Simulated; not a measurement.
## Al3Cu2: how much site disorder can heat buy?

These are results of an electronic-structure code, DFT PBE, scalar-relativistic, plane waves, PAW, not measurements.

Settings: cutoff 420 eV, Γ-centred mesh 6×6×4 on the computed 20-atom cell, Gaussian smearing of 0.10 eV; no spin polarisation.

The ordered crystal (P-3m1, 14.98 Å³/atom, no gap on the mesh), relaxed at this level:

```
CELL_PARAMETERS angstrom
4.14265 0.00000 0.00000
-2.07133 3.58764 0.00000
0.00000 0.00000 5.04027
ATOMIC_POSITIONS crystal
Al 0.00000 0.00000 0.00000
Al 0.33333 0.66667 0.35119
Al 0.66667 0.33333 0.64881
Cu 0.33333 0.66667 0.84018
Cu 0.66667 0.33333 0.15982
```

The crystal stands on its own mesh of 12×12×8. The changed cells were relaxed on coarser meshes and computed once more on meshes like the one named, which can leave forces up to 0.25 eV/Å.

In a supercell of 20 atoms, with 12 Al and 8 Cu sites, pairs of Al and Cu were exchanged at random and each cell relaxed without symmetry:

```tsv
pairs	E − E(crystal) (eV a cell)	per pair (eV)	gap on mesh (eV)
1	1.16	1.16	0.00
```

Problem. Estimate the equilibrium share of Cu on Al sites against temperature.

Solution. For dilute pairs, mass action gives x_A x_B = exp(−ΔE/k_BT) for the shares of wrong atoms on the two sublattices. Equal numbers of wrong atoms make x on the Al sites √(8/12) exp(−ΔE/2k_BT). With ΔE = 1.16 eV from the most dilute cell: 1e-5 at 600 K, 1e-3 at 1000 K, 9e-3 at 1500 K. One per cent is reached near 1530 K, if the crystal still stands there. One draw in a small cell holds the two wrong atoms close to each other and to their images, while the law wants them far apart, so ΔE is uncertain by tenths of an eV, in stiff covalent crystals by an eV or more; vibrations are left out. An element here has more than one kind of site, and the cost depends on the sites drawn.

Cost: 4 runs of about 14 core-minutes in all (earlier runs that led there not counted), on Intel Xeon 6975P-C (Granite Rapids) (shared hosts).